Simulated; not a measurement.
**Sr: a single-point run**

Wanted: a converged single-point run for Sr, and a check of what comes out.

Method: DFT, LDA, all-electron LAPW, scalar-relativistic.

1 further run of the same task is left out (it didn't finish).

## (1) The system as given

It takes space group Fm-3m (No. 225, cubic). The conventional cell has a = 6.085 Å, b = 6.085 Å, c = 6.085 Å, α = 90.00°, β = 90.00°, γ = 90.00°. Sr (site symmetry m-3m) has 12 Sr at 4.30 Å as nearest neighbours.

As a file:

```
CELL_PARAMETERS angstrom
0.00000 3.04235 3.04235
3.04235 0.00000 3.04235
3.04235 3.04235 0.00000
ATOMIC_POSITIONS crystal
Sr 0.00000 0.00000 0.00000
```

## (2) The calculation

Contents of input.yaml:

```yaml
crystal:
  lattice:
    - [0.0, 3.04235, 3.04235]
    - [3.04235, 0.0, 3.04235]
    - [3.04235, 3.04235, 0.0]
  atoms:
    - { symbol: Sr, position: [0.0, 0.0, 0.0] }
kpoints:
  mp_grid: { grid: [10, 10, 10] }
  band_path:
    path:
      - [0.0, 0.0, 0.0]
      - [0.5, 0.0, 0.5]
      - [0.625, 0.25, 0.625]
      - [0.375, 0.375, 0.75]
      - [0.0, 0.0, 0.0]
      - [0.5, 0.5, 0.5]
      - [0.5, 0.25, 0.75]
      - [0.5, 0.0, 0.5]
    npoints: 5
scf:
  occupations: { method: fermi_dirac, width: 0.08 }
  mixing: { algorithm: anderson, beta: 0.001, ndim: 1 }
  max_iter: 100
hamiltonian:
  xc: lda
  pseudopotentials: { kind: all_electron, lapw: { basis_error: 0.0005 } }
output:
  forces: true
  stress: true
  eigenvalues: true
```

Run with:

```sh
> dft run input.yaml --threads 1 --pin off --max-ram 2048MiB --backend cpu --events-out ev --progress --plain --runs-dir out
```

What happens when this is run?

The run converged and reported no error. Convergence says nothing about whether the input makes sense.

The suspect setting: scf.mixing.algorithm is anderson; scf.mixing.beta is 0.001; scf.mixing.ndim is 1. What could go wrong: mixing too weak. The residual crept for many cycles and then fell at once, which so weak a step can't do by itself: the program changed its mixing. Several mixing settings were changed at once, so this run can't tell how much each is to blame.

To check: delete scf.mixing.algorithm, scf.mixing.beta and scf.mixing.ndim (the default then holds).

Run times: of two timed runs behind this, the shorter needed 2.4 s of wall time and the longer 7.4 s, on one thread of Intel Xeon Platinum 8488C (Sapphire Rapids). The hosts were shared with other jobs. The program was a development build.
